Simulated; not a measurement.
# CuTe2: strain energy, fitted

CuTe2, P-3m1, a = 4.029 Å, c = 5.122 Å. The structure is a Materials Project entry; whether it is the stable form wasn't checked. The program: PBE, PAW, 420 eV, Γ-centred 12×12×8 mesh on 3 atoms, Gaussian smearing 0.10 eV; no spin polarisation. Series: biaxial strain in the a-b plane, c and atoms relaxed; x is the strain in per cent. y is the free energy over the unstrained cell, V0 = 24.002 Å³/atom.

```tsv
x (%)	y (meV/atom)
-6.0	56.73
-4.0	?
-2.0	5.63
0.0	0.00
2.0	5.20
4.0	20.01
6.0	42.92
```

Fit y = c2 x² + c3 x³ to the other rows, turn c2 into a modulus, and predict the missing energy.

Least squares on the rows shown. y = 1.3832 x² − 0.032010 x³. In eV per unit strain² c2 is 13.83; M is the biaxial modulus (E = M V0 ε²): 13.83 × 160.2 / (24.002) = 92 GPa. At x = -4.0 the fit asked for gives 24.18 meV/atom. The run gave 24.14 meV/atom, so the fit is 0.04 meV/atom too high, within the rms miss on the fitted rows (0.09 meV/atom).

Wall time of the runs with 3 atoms in the input, where recorded: PBE single point, 12 s; PBE cell relaxation (6 runs), 58 s to 1.8 min each. They ran on one thread (processor not recorded). Each time covers all that its run computed. The program was a development build.
